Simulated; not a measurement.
**NbRu3: the effect of functional**

The system is NbRu3.

```xyz
4
Lattice="3.8851 0.0000 0.0000 0.0000 3.8851 0.0000 0.0000 0.0000 3.8851" Properties=species:S:1:pos:R:3 pbc="T T T"
Ru    1.9426    0.0000    1.9426
Ru    1.9426    1.9426    0.0000
Ru    0.0000    1.9426    1.9426
Nb    0.0000    0.0000    0.0000
```

The cell comes from a database or a generator and needn't be the stable form of this composition.

Alike in all runs:

```yaml
Program: an electronic-structure code
Task: band structure
Potentials_or_basis: all-electron LAPW, scalar-relativistic
Cutoff: 241 eV (chosen from the basis error)
Basis_error_allowed: 0.002 eV/atom
k_mesh: 7 × 7 × 7
Occupations: fermi-dirac, width 0.05 eV
Spin: no spin polarisation
```

```csv
functional,pressure (GPa)
PBEsol,-7.3
LDA,?
r2SCAN,-3.0
```

Problem. What does the run with functional LDA give?

Solution. Pressure -12.6 GPa.

Wall times with 4 atoms in the input: LDA band structure, 21 s; PBEsol band structure, 21 s; r2SCAN band structure, 26 s. They ran on 2 threads of Arm Neoverse V2. Each time covers all that its run computed. The hosts were shared with other jobs. The program was a development build.
